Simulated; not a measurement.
# TiSe2: response to strain, part 2 of 2

Aim: deform TiSe2 (zz strain of -2 %) and compute stress, forces and field gradients with LAPW, PAW and all-electron datasets made for the crystal.

DFT PBEsol; a database cell (COD). «Crystal datasets» are all-electron PAW datasets made for this crystal. The steps go on from the part before.

### 5 All-electron PAW on datasets made for the crystal

A COD entry behind a cell of this session may itself be a prediction, so a difference from it is no test against experiment.

Contents of input.yaml:

```yaml
crystal:
  lattice:
    - [3.5360018066, 0.0, 0.0]
    - [-1.7680009033, 3.0622673924, 0.0]
    - [0.0, 0.0, 5.88392]
  atoms:
    - { symbol: Ti, position: [0.0, 0.0, 0.0] }
    - { symbol: Se, position: [0.3333333333, 0.6666666667, 0.2552] }
    - { symbol: Se, position: [0.6666666667, 0.3333333333, 0.7448] }
kpoints:
  mp_grid: { grid: [12, 12, 6] }
scf:
  occupations: { method: fermi_dirac, width: 0.03 }
hamiltonian:
  xc: pbesol
  pseudopotentials: { kind: all_electron, datasets: crystal }
output:
  forces: true
  stress: true
  eigenvalues: true
  efg: { contact_densities: true }
```

Started as:

```console
$ dft run input.yaml --threads 1 --pin off --max-ram 6144MiB --backend cpu --events-out ev --progress --plain --runs-dir out
```

What it wrote:

```text
hamiltonian.pseudopotentials.datasets: crystal makes datasets for this crystal and solves the spheres of its atoms anew in each pass: cutoff 220.0 eV, the density's 1100.0 eV; for an error of 0.50 meV an atom under PBE, 1.5 meV for the cell; an energy difference from a run of another recipe may be off by several times the error for the cell, under r2SCAN by more, where some 0.1 meV an atom stays at smaller errors; Ti in spheres of 1.376 Å, 4 of its electrons in bands, 8 on its site; Se in spheres of 1.154 Å, 6 of its electrons in bands, 10 on its site; only band paths and densities of states list, in semicore columns, the levels of the semicore shells that are solved separately: 3s of Ti, 3p of Ti, 3d of Se
Engine: dft
Pseudopotentials: kind: all_electron
Pseudopotential: Ti, paw, valence charge 12, recommended cutoff 220 eV (normal), Koelling and Harmon's equation, gaussian nucleus
Pseudopotential: Se, paw, valence charge 16, recommended cutoff 220 eV (normal), Koelling and Harmon's equation, gaussian nucleus
Functional definition: PBEsol
  exchange = pbesol_x
  correlation = pbesol_c
Crystal: 3 atoms, lattice volume = 63.712 Å³
Basis set: ecut = 220 eV, 465 PW (Γ), exchange–correlation on 40×40×64 points (8 copies of the dense FFT grid, shifted against one another)
Bands: 12, of which v1, the nominal top of the filled ones, is band 8 counted from 1 (7 counted from 0)
Symmetry: 12 space group operations
Space group: P-3m1 (ITA 164), of the structure as read, at distance tolerance 4.0e-5 Å
k-points: 100 of 864
Non-local potential: Ti, projectors of the file, l = 0: 1, l = 1: 1, l = 2: 2
Non-local potential: Se, projectors of the file, l = 0: 1, l = 1: 1
PAW form: soft (Blöchl's): semilocal exchange-correlation on the pseudo side does not see the compensation charge
PAW one-centre angular grid: Ti, 590 points (default); XC on its mesh's 1951 points in the sphere
PAW one-centre angular grid: Se, 110 points (default); XC on its mesh's 1845 points in the sphere
Initial density: superposition of atomic densities (neutral atoms: chi_scale 0, normalization atom)
Initial wavefunctions: pseudopotential atomic-orbital guess
Functional: x = pbesol(κ = 0.804, μ = 0.12345679012345678), c = pbesol(β = 0.046)
iter 1 solved again at ethr=1.19e-2 eV; its pass at ethr=1.00e-1 eV (dr2=1.91e0 eV) is discarded
SCF iter   1: F=—  HF=-155373.024846 eV  |F-HF|=—  |Δ(HF+E_count)|=         —  Δρ=5.05e-2  dr2=1.98e0  ethr=1.19e-2  ⟨swp⟩=2.1  Hψ=6595  notcnv=0
preconditioner: auto → Kerker (q_TF=auto, 2.167 Å⁻¹)  [metal: Δε(μ)=0.053 eV  Ē_g=7.416 eV  σ=0.030 eV  W_gap=0.40  n_scr=10 (ndim 8)  ℏωp=18.6 eV  f_vac=0.000  D(μ)=0.43/eV (n_scr^D=2)]
SCF iter   2: F=—  HF=-155372.755427 eV  |F-HF|=—  |Δ(HF+E_count)|=   2.69e-1  Δρ=2.51e-2  dr2=1.19e0  ethr=1.19e-2  ⟨swp⟩=3.5  Hψ=2918  notcnv=0  defer=1
preconditioner: auto → none  [insulator: Δε(μ)=0.102 eV  Ē_g=6.716 eV  σ=0.030 eV  W_gap=0.67  n_scr=10 (ndim 8)  ℏωp=18.6 eV  f_vac=0.000  D(μ)=0.56/eV (n_scr^D=2)  ε∞_Penn≈8.7]
SCF iter   3: F=—  HF=-155373.158599 eV  |F-HF|=—  |Δ(HF+E_count)|=   4.03e-1  Δρ=4.98e-2  dr2=4.13e0  ethr=7.44e-3  ⟨swp⟩=4.1  Hψ=3815  notcnv=0  recentre
iter 4 solved again at ethr=9.55e-5 eV; its pass at ethr=7.44e-3 eV (dr2=1.53e-2 eV) is discarded
SCF iter   4: F=—  HF=-155372.606953 eV  |F-HF|=—  |Δ(HF+E_count)|=   5.52e-1  Δρ=6.16e-3  dr2=1.81e-2  ethr=9.55e-5  ⟨swp⟩=3.2  Hψ=6926  notcnv=0  defer=2
SCF iter   5: F=—  HF=-155372.610310 eV  |F-HF|=—  |Δ(HF+E_count)|=   3.36e-3  Δρ=4.50e-3  dr2=2.30e-2  ethr=9.55e-5  ⟨swp⟩=2.6  Hψ=2468  notcnv=0  defer=2
SCF iter   6: F=—  HF=-155372.608279 eV  |F-HF|=—  |Δ(HF+E_count)|=   2.03e-3  Δρ=5.31e-4  dr2=1.86e-4  ethr=9.55e-5  ⟨swp⟩=2.7  Hψ=2500  notcnv=0
SCF iter   7: F=—  HF=-155372.610597 eV  |F-HF|=—  |Δ(HF+E_count)|=   2.32e-3  Δρ=3.93e-4  dr2=2.08e-4  ethr=1.16e-6  ⟨swp⟩=4.3  Hψ=3956  notcnv=0
SCF iter   8: F=—  HF=-155372.610574 eV  |F-HF|=—  |Δ(HF+E_count)|=   2.26e-5  Δρ=1.39e-4  dr2=9.99e-6  ethr=1.16e-6  ⟨swp⟩=2.9  Hψ=2111  notcnv=0
SCF iter   9: F=—  HF=-155372.610576 eV  |F-HF|=—  |Δ(HF+E_count)|=   1.72e-6  Δρ=3.06e-5  dr2=1.30e-6  ethr=6.25e-8  ⟨swp⟩=3.4  Hψ=2668  notcnv=0
SCF iter  10: F=-155372.610576 eV  HF=-155372.610576 eV  |F-HF|=5.37e-8  |Δ(HF+E_count)|=   1.07e-7  Δρ=8.68e-6  dr2=6.40e-8  ethr=8.10e-9  ⟨swp⟩=3.0  Hψ=2129  notcnv=0
SCF 1 converged in 10 iterations: F = -155372.610565 eV  dr2 = 6.40e-8
  Residual-converged pass: ⟨swp⟩=5.2  Hψ=4071  notcnv=0  max |occ|·‖R‖ = 6.5e-6 eV (tolerance 6.5e-6 eV)  dr2=8.84e-8  dr2_onsite=2.54e-8  max |Δocc| = 1.9e-8
SCF converged after 10 iterations
Free energy (F): -155372.610565 eV
Harris-Foulkes:  -155372.610566 eV  (|F-HF|=5.37e-8)
Internal energy: -155372.608749 eV  (E = F + TS)
E sigma→0 (E₀):  -155372.609657 eV
Entropy (-TS):   -0.001816 eV (-0.605 meV/atom)
Past the cutoff: the bands carry plane waves up to 1.75 times it, of which those up to 1.5 times it add -0.000554 eV an atom, each by itself; the spheres take 0.000138 eV an atom off the energy for waves past 1.75 times it
By the cutoff:   a pressure is off by up to 0.006 GPa (1.2 times the spheres' own share and the shells' term, over an atom's volume, and 0.004 GPa: a bound that held against runs at twice the plane waves)
Past the cutoffs: a stress includes 0.0026 GPa for waves and charges beyond them, in addition to the slope of what the spheres take
In the spheres:  the bands' charges fall short by 2.7e-7 e at most (sound up to 1e-3), those of shells solved beside the bands by 4.2e-7 e (sound up to 5e-4)
Fermi energy:    10.419277 eV
--- Per-component energies (eV) ---
  The terms above E_closure are by the made datasets' own strengths, without shells solved beside the bands.
--- Forces (eV/Å), atoms counted from 1 ---
  atom   1  Ti    -0.00000000     0.00000000     0.00000000
  atom   2  Se     0.00000000     0.00000000     0.19670872
  atom   3  Se    -0.00000000    -0.00000000    -0.19670872
  max |Σ_I F_I| component: 9.25e-18 eV/Å
--- Stress (GPa, compression-positive) ---
       -1.550396       0.000000       0.000000
       -0.000000      -1.550396      -0.000000
        0.000000      -0.000000       1.277868
  P = ⅓ Tr σ = -0.6076 GPa (-6.076 kbar)
  It holds what live shells' own plane waves past their cutoff add
--- PAW observables at the nuclei: V_zz in 10²¹ V/m², potentials from the cell's mean, atoms counted from 1 ---
  atom   1  Ti V_zz =    -2.440013   η = 0.0000   by run symmetry: allowed
            electrostatic potential = -2525.360015 V   contact ρ = 56685.517724 e/Å³
  atom   2  Se V_zz =    -2.062357   η = 0.0000   by run symmetry: allowed
            electrostatic potential = -4709.736129 V   contact ρ = 262468.939423 e/Å³
  atom   3  Se V_zz =    -2.062357   η = 0.0000   by run symmetry: allowed
            electrostatic potential = -4709.736129 V   contact ρ = 262468.939423 e/Å³
--- Band table (eV; the first three rows and the last of 100) ---
  k-point 0: bands = ["-3.6744", "-2.1029", "4.9224", "7.9588", "7.9588", "10.7585", "10.8307", "10.8307", "10.8650", "10.8650"]
  k-point 1: bands = ["-3.6022", "-2.2309", "5.2050", "7.9740", "7.9740", "9.9125", "10.7913", "10.7913", "10.8349", "10.8349"]
  k-point 2: bands = ["-3.4064", "-2.5324", "5.9514", "8.0055", "8.0055", "8.6742", "10.6740", "10.6740", "10.8194", "10.8194"]
  k-point 99: bands = ["-1.8527", "-1.8527", "5.9835", "5.9835", "6.5455", "7.2053", "8.3623", "8.3623", "11.4504", "11.6712"]
```

It took 20 s on 1 thread of Arm Neoverse V2, shared host; peak memory 0.7 GiB.

Read from it: pressure -0.61 GPa; no gap; largest force 0.197 eV/Å; Vzz Ti1 -2.44 (η = 0.00), Se2 -2.06 (η = 0.00) (10²¹ V/m²).

### 6 Stress and forces compared

Stress (GPa, compression positive):

```
          method     xx     yy    zz    yz    xz    xy
            LAPW  -1.55  -1.55  1.28  0.00  0.00  0.00
             PAW  -1.55  -1.55  1.28  0.00  0.00  0.00
crystal datasets  -1.55  -1.55  1.28  0.00  0.00  0.00
```

Forces (eV/Å):

```
atom  LAPW x  LAPW y  LAPW z  PAW x  PAW y   PAW z  crystal datasets x  crystal datasets y  crystal datasets z
 Ti1   0.000   0.000   0.000  0.000  0.000   0.000               0.000               0.000               0.000
 Se2   0.000   0.000   0.196  0.000  0.000   0.197               0.000               0.000               0.197
 Se3   0.000   0.000  -0.196  0.000  0.000  -0.197               0.000               0.000              -0.197
```

| method | pressure (GPa) | largest force (eV/Å) | Vzz Ti1 (10²¹ V/m²) | Vzz Se2 (10²¹ V/m²) | SCF cycles, all passes |
| --- | --- | --- | --- | --- | --- |
| LAPW | -0.60 | 0.196 | – | – | 8 |
| PAW | -0.60 | 0.197 | -2.46 | -2.04 | 7 |
| crystal datasets | -0.61 | 0.197 | -2.44 | -2.06 | 10 |

### 7 Outcome

What follows sums up all 2 parts.

| quantity | value |
| --- | --- |
| pressure | LAPW -0.60, PAW -0.60, crystal datasets -0.61 GPa |
| largest shear or deviatoric stress (LAPW) | 1.89 GPa |

What this shows: The largest part of the stress beyond the pressure is 1.89 GPa in size, in the zz component; the atoms are carried along and not relaxed. No run of the undeformed cell stands beside it, so the pressure holds what the given cell had before the change. PAW: stress within 0.01 GPa of LAPW, forces within 1 meV/Å. Crystal datasets: stress within 0.01 GPa of LAPW, forces within 1 meV/Å.
